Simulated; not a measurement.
# InGaP2: how the energy converges with the cutoff

InGaP2, P1, a = 6.950 Å, b = 6.977 Å, c = 6.968 Å, α, β, γ = 34.4°, 34.2°, 33.7°. The program: PBEsol, PAW, cutoff varied, Γ-centred 8×8×8 mesh on 4 atoms, Gaussian smearing 0.02 eV; no spin polarisation. Single points at one geometry with displaced atoms, the cutoff alone changed; ΔE is the energy at zero smearing over the run at 600 eV. The runs up to 350 eV lie under the cutoff recommended for these PAW datasets.

```
cutoff (eV)  ΔE (meV/atom)
        200        4370.25
        250         637.49
        300          69.43
        350           6.78
        420              ?
```

Task: Assume ΔE falls exponentially with the cutoff, fit y = ln ΔE against x, the cutoff in eV, to the other rows, and predict the missing value.

Result: y = 8.383, 6.458, 4.240, 1.914. Means x = 275.0, y = 5.2488; Σ(Δx)² = 12500, ΣΔxΔy = -540.6; the slope is their ratio. y = 17.14 − 0.04325 x, a factor of ten per 53 eV. At 420 eV this gives ΔE = 0.36 meV/atom. The run gave 1.01, a ratio of 0.36. Between neighbouring rows the decay runs from a factor of ten per 49 eV to one per 85 eV, so one exponential is only a rough guide. The fast fall gives way to a slow tail, so a fit to low cutoffs promises convergence too early.

Cost: 6 of the runs behind this (PBEsol single point; inputs of 4 atoms) took 11 to 44 s of wall time each (median 19 s), on one thread of Intel Xeon 6975P-C (Granite Rapids). Launch command: `dft run input.yaml --threads 1 --pin off --max-ram 2560MiB --backend cpu --events-out ev --progress --plain --runs-dir out`. The hosts were shared, so the times are rough. The program was a development build.
